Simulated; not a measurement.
A 12-atom cell of ZrP2 started from a crystallographic database, relaxed with r2SCAN. The symmetry is Pnma (No. 62, orthorhombic); a = 6.518 Å, b = 3.530 Å, c = 8.791 Å in the conventional setting, 16.86 Å³ an atom. Zr has 9 P at 2.71–2.82 Å; P has 5 Zr at 2.71–2.82 Å and 2 P at 2.77 Å; P has 4 P at 2.36–2.77 Å and 4 Zr at 2.72–2.76 Å.

```cif
data_structure
_symmetry_space_group_name_H-M 'Pnma'
_symmetry_Int_Tables_number 62
_cell_length_a 6.5185
_cell_length_b 3.5299
_cell_length_c 8.7914
_cell_angle_alpha 90.000
_cell_angle_beta 90.000
_cell_angle_gamma 90.000
_cell_volume 202.29
loop_
_atom_site_label
_atom_site_type_symbol
_atom_site_symmetry_multiplicity
_atom_site_Wyckoff_symbol
_atom_site_fract_x
_atom_site_fract_y
_atom_site_fract_z
_atom_site_occupancy
Zr1 Zr 4 c 0.28206 0.25000 0.16252 1
P1 P 4 c 0.90269 0.25000 0.64554 1
P2 P 4 c 0.89293 0.25000 0.03954 1
```

The questions ask for values computed with a plane-wave code on this geometry. The values are computed, non-magnetic, and not measurements.

Task: What gap does PBE give, and where are the band edges?

Result: PBE gives no gap: the lowest nominally empty band dips 0.40 eV below the top of the last filled one (its bottom at k = (0, 1/4, 1/4), the top at Γ–X (0.70 of the way from Γ)), so the cell is a metal or semimetal at this level.

Task: How does the gap change from PBE to LDA (4×8×4)?

Result: With LDA the bands overlap by 0.40 eV (counted from 1, band 44 peaks at Γ–X (0.70 of the way from Γ) and band 45 bottoms out at k = (0, 1/4, 1/4)): no gap.

Task: What does PBE+SOC give for the gap (4×8×4 mesh)?

Result: With PBE+SOC the bands overlap by 0.39 eV (counted from 1, band 88 peaks at Γ–X (0.70 of the way from Γ) and band 89 bottoms out at k = (0, 1/4, 1/4)): no gap.

Task: How does the gap change from PBE to r2SCAN (4×8×4)?

Result: With r2SCAN the bands overlap by 0.46 eV (counted from 1, band 44 peaks at Γ–X (0.70 of the way from Γ) and band 45 bottoms out at k = (0, 1/8, 1/4)): no gap.

Task: Roughly how does the cost of the LDA run (4×8×4) compare with r2SCAN's (4×8×4)?

Result: About 0.5 times as much (40 core-seconds against 80 core-seconds, on 4 threads of Intel(R) Xeon(R) Platinum 8259CL CPU @ 2.50GHz (Skylake/Cascade Lake) (shared host)).

Task: What do these levels agree on?

Result: No level opens a gap, but no hybrid is among them, and semilocal functionals can close a real gap.

Only the levels marked +SOC include spin-orbit coupling.

Where an edge lies off the special points, it is a point of the mesh or the k point where a search put PBE's edge or least direct gap, reused for the other functionals, whose own edges may lie a little apart.

Coordinates of k points refer to the reciprocal vectors of the primitive cell of the runs.
